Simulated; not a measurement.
**TaRu: equation of state with LDA**

TaRu:

```xyz
2
Lattice="3.1870 0.0000 0.0000 0.0000 3.1870 0.0000 0.0000 0.0000 3.1870" Properties=species:S:1:pos:R:3 pbc="T T T"
Ta    1.5935    1.5935    1.5935
Ru    0.0000    0.0000    0.0000
```

```json
{
  "Program": "unnamed code",
  "Task": "equation of state",
  "Functional": "LDA",
  "Potentials or basis": "built-in PAW",
  "Cutoff": "420 eV",
  "Density cutoff": "1680 eV",
  "k mesh": "8 × 8 × 8",
  "Occupations": "fermi-dirac, width 0.05 eV",
  "Spin": "no spin polarisation"
}
```

```
Equilibrium volume : 15.19 Å³/atom (rough: see the caveat)
Bulk modulus       : 286 GPa (rough)
```

Energy against volume, from the lowest point:
| volume (Å³/atom) | energy (meV/atom) |
| --- | --- |
| 15.214 | 0.00 |
| 15.538 | 6.91 |
| 15.861 | 24.68 |
| 16.185 | 52.18 |
| 16.509 | 88.36 |
| 16.833 | 132.27 |
| 17.156 | 183.08 |

All runs of the series together: 34 s on 2 threads of Intel(R) Xeon(R) Processor @ 2.50GHz (Skylake/Cascade Lake), with other jobs on the host.

Caveat: the minimum lies near or beyond the end of the volumes run. Spin-orbit coupling is left out, which matters for the levels of Ta.
